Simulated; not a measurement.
## Energy ranking of Zr₃Si₂ structures

Computed with DFT PBE, scalar-relativistic, plane waves, PAW. Settings: cutoff 420 eV, Γ-centred meshes spaced at most about 0.3 Å⁻¹, and about 0.25 Å⁻¹ or finer for metals (2π included), Gaussian smearing. No spin polarisation.

Formation energies are uncorrected and refer to the elements' standard structures at the same level.

All energies are static (0 K, no zero-point motion). The comparison covers the computed candidates alone.

Invented guesses and database cells were relaxed alike, and ends that match in structure were merged. ΔE counts from the first row. Coordination counts Si atoms around Zr (those within 1.25 times the shortest such distance or 1.15 times the sum of covalent radii; a plus sign parts nearer from farther groups; the shortest distance is added where it is long for a bond; a slash parts the counts of unlike sites). The ends were matched against large subsets of the Crystallography Open Database and the Materials Project, so a missing match doesn't prove that a structure is unreported.

| # | reached from | type and space group | atoms | Å³/atom | coordination | ΔE (meV/atom) | gap on mesh (eV) | in databases |
| --- | --- | --- | --- | --- | --- | --- | --- | --- |
| 1 | a Materials Project cell | P4/mbm (No. 127) | 10 | 18.7 | Zr 4/6 | 0 | 0.00 | Materials Project |
| 2 | A-type sesquioxide type (P-3m1) | P-3m1 (No. 164) | 5 | 20.8 | Zr 3+1/6 | 384 | 0.00 | no match |
| 3 | tetradymite type (R-3m) | anti-tetradymite, R-3m (No. 166) | 5 | 21.1 | Zr 3/6 | 455 | 0.00 | no match |
| 4 | corundum type (R-3c) | anti-corundum, R-3c (No. 167) | 10 | 21.2 | Zr 4 | 467 | 0.00 | no match |
| 5 | random cell | Pm-3m (No. 221) | 5 | 23.1 | Zr 2 | 1093 | 0.00 | no match |
| 6 | random cell | P6/mmm (No. 191) | 5 | 24.9 | Zr 4 | 1366 | 0.00 | no match |
| 7 | random cell | P4/mmm (No. 123) | 5 | 23.1 | Zr 1/18 from 5.4 Å | 1640 | 0.00 | no match |

The lowest: Space group P4/mbm (No. 127), tetragonal, a = 7.121 Å, c = 3.695 Å. Zr on a site of symmetry m2m is surrounded by 6 Si at 2.76–2.83 Å and 4 Zr at 3.22 Å; Zr on a site of symmetry 4/m is surrounded by 4 Si at 2.83 Å, 8 Zr at 3.22 Å and 2 Zr at 3.69 Å; Si has 1 Si at 2.47 Å and 8 Zr at 2.76–2.83 Å. Its energy over the elements is −0.90 eV/atom. Whether it is stable depends on the other phases of the system, which aren't compared here. Materials Project cells can be hypothetical, and an observed structure of this formula, if there is one, may be missing.

```
Zr Si
1.0
     7.12146    0.00000    0.00000
     0.00000    7.12146    0.00000
     0.00000    0.00000    3.69485
Zr Si
6 4
Direct
  0.17413 0.67413 0.50000
  0.82587 0.32587 0.50000
  0.32587 0.17413 0.50000
  0.67413 0.82587 0.50000
  0.00000 0.00000 0.00000
  0.50000 0.50000 0.00000
  0.62241 0.12241 0.00000
  0.37759 0.87759 0.00000
  0.87759 0.62241 0.00000
  0.12241 0.37759 0.00000
```

The second: Space group P-3m1 (No. 164), trigonal, a = 4.027 Å, c = 7.415 Å. Zr on a site of symmetry -3m is surrounded by 6 Si at 2.75 Å; Zr on a site of symmetry 3m is surrounded by 3 Si at 2.62 Å, 3 Zr at 3.11 Å and 1 Si at 3.28 Å; Si is surrounded by 6 Zr at 2.62–2.75 Å. Counting Si atoms around Zr, the first has Zr 4/6 and the second has Zr 3+1/6. The first holds Si–Si pairs (shortest 2.47 Å); in the second the shortest Si–Si distance is 3.74 Å. Shaken at random and relaxed again, row 1 came back. Cells without such a test can be saddle points.

```
CELL_PARAMETERS angstrom
4.02742 0.00000 0.00000
-2.01371 3.48784 0.00000
0.00000 0.00000 7.41507
ATOMIC_POSITIONS crystal
Zr 0.00000 0.00000 0.00000
Zr 0.33333 0.66667 0.63946
Zr 0.66667 0.33333 0.36054
Si 0.33333 0.66667 0.19736
Si 0.66667 0.33333 0.80264
```

Some types were kept out of the candidates beforehand, so the set may lack a known form.
